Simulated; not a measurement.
Fe:

```
Fe
1.0
     0.00000    1.94174    1.96511
     1.49844    0.00000    1.96511
     1.49844    1.94174    0.00000
Fe
1
Cartesian
  0.0000 0.0000 0.0000
```

Base run:

```yaml
Program: an electronic-structure code
Functional: PBE
Potentials_or_basis: built-in PAW
Cutoff: "420 eV (not typed: the program's choice for these potentials)"
k_mesh: 11 × 11 × 11
Occupations: fermi-dirac, width 0.05 eV
Spin: collinear spin, ferromagnetic start
Starting_moments: "[3.8] μB"
Fixed_moment: 3.8 μB
```

Its results: pressure 56.7 GPa; site moments Fe +3.51 μB.

Question: The run is repeated on the same cell with these changes: fixed moment from 3.8 μB to 0.8 μB; moments at the start from [3.8] to [0.8]. What comes out?

Answer: Pressure -16.5 GPa; site moments Fe +0.84 μB.

Caveats: the total moment is fixed, so each spin has its own Fermi level; the thresholds are loose for stress; the pressure on the cell as given is tens of GPa (some runs).

Cost: of two timed runs behind this (PBE single point), the shorter took 1.2 s of wall time and the longer 1.3 s, on 2 threads of AMD EPYC 9R45 (Zen 5). The hosts were shared, so the times are rough. The program was a development build.
